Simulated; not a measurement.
MgO: equation of state with r2SCAN

Crystal: MgO.

```
Mg O
1.0
     0.00000    2.09700    2.09700
     2.09700    0.00000    2.09700
     2.09700    2.09700    0.00000
Mg O
1 1
Cartesian
  0.0000 0.0000 0.0000
  2.0970 2.0970 2.0970
```

The cell is a database's computed one.

| Quantity | Value |
| --- | --- |
| Program | unnamed code |
| Task | equation of state |
| Functional | r2SCAN |
| Potentials or basis | all-electron LAPW, scalar-relativistic |
| Basis error allowed | 0.001 eV/atom |
| k mesh | 11 × 11 × 11 |
| Occupations | fermi-dirac, width 0.05 eV |
| Spin | no spin polarisation |

```json
{"Equilibrium volume": "9.29 Å³/atom", "Bulk modulus": "167 GPa", "Pressure derivative of the bulk modulus": "4.1"}
```

Energy against volume, from the lowest point:
```tsv
volume (Å³/atom)	energy (meV/atom)
8.668	23.82
8.853	11.19
9.037	3.41
9.221	0.00
9.406	0.54
9.590	4.67
9.775	12.02
```

All runs of the series together: 56 s on 1 thread of Arm Neoverse V1, with other jobs on the host.
